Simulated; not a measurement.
The system is Ti2O.

```
CELL_PARAMETERS angstrom
2.91940 0.00000 0.00000
-1.45970 2.52827 0.00000
0.00000 0.00000 4.71300
ATOMIC_POSITIONS crystal
Ti 0.33333 0.66667 0.72126
Ti 0.66667 0.33333 0.27874
O 0.00000 0.00000 0.00000
```

Base run:

| Item | Value |
| --- | --- |
| Program | unnamed code |
| Functional | PBEsol |
| Potentials or basis | all-electron LAPW, scalar-relativistic |
| Cutoff | 319 eV (chosen from the basis error) |
| Basis error allowed | 0.002 eV/atom |
| k mesh | 10 × 10 × 6 |
| Occupations | fermi-dirac, width 0.05 eV |
| Spin | no spin polarisation |

Its results: pressure 4.4 GPa; largest force 1.331 eV/Å.

**Question.** The run is repeated on the same cell with these changes: functional from PBEsol to LDA. What comes out?

**Answer.** Pressure -1.7 GPa; largest force 1.449 eV/Å.

LDA binds more tightly than PBEsol, so the same cell stands under less pressure.

Caveats: forces of over 1 eV/Å show positions far from the minimum, so gaps and moduli don't describe the material at rest.

Wall-clock times with 3 atoms in the input: LDA band structure, 16 s; PBEsol band structure, 16 s. They ran on 2 threads of Arm Neoverse V1. Each time covers all that its run computed. The hosts were shared with other jobs. The program was a development build.
